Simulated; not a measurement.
**NiO₂: computed properties**

The calculation used DFT PBE+U+D3(BJ), scalar-relativistic, plane waves, PAW.

Plane waves to 420 eV, a k mesh through Γ of 12×12×6 on the computed 3-atom cell and Gaussian smearing (0.02 eV); U_eff Ni 6.20 eV on the d shells (Löwdin-orthogonalised atomic orbitals); no spin polarisation.

The structure is relaxed at this level of theory with its symmetry kept. Whether it is the stable form of this composition wasn't checked.

Symmetry: C2/m, No. 12, monoclinic system. The conventional cell has a = 4.863 Å, b = 2.808 Å, c = 4.784 Å, α = 90.00°, β = 109.64°, γ = 90.00°. Around Ni (site symmetry 2/m) lie 6 O at 1.88 Å. O (site symmetry m) has 3 Ni at 1.88 Å as nearest neighbours.

```json
{"Volume per atom": "10.25 Å³", "Kohn–Sham band gap": "1.28 eV, indirect from (0.094, 0.188, -0.094) to (0.000, 0.281, 0.227) (the valley at (-0.286, 0.000, 0.000) lies within 0.03 eV, so the order isn't resolved)", "Löwdin character of the top 1 eV of the valence band": "O 2p 89 %, Ni 3d 9 %", "Löwdin character of the lowest 1 eV of the conduction band": "O 2p 55 %, Ni 3d 43 %", "Electron masses at the edge by Cartesian direction of the standard setting (m_e; degenerate bands sorted by energy; no spin-orbit coupling)": "x: 0.86; y: 0.67; z: 1.2", "Hole masses at the edge by Cartesian direction of the standard setting (m_e; degenerate bands sorted by energy; no spin-orbit coupling)": "x: 1.7; y: 4.1; z: 2.2", "Bader charges (e)": "Ni (1 in the cell) 1.41, O (2 in the cell) -0.70"}
```

A ferromagnetic start lost its moments in a first run, so spin was left out; other magnetic orders weren't tried.

Time and hardware: 11 of the runs behind this (inputs of 3 atoms) took 4 s to 2.1 min of wall time each (median 43 s), on one thread of Intel Xeon 6975P-C (Granite Rapids). For example: PBE+U+D3(BJ) single point, 32 s; PBE+U+D3(BJ) fixed-volume relaxation (7 runs), 41 to 55 s each; PBE+U+D3(BJ) cell relaxation, 2.1 min. The times give a sense of scale, and aren't a controlled comparison. The hosts were shared with other jobs. The program was a development build.
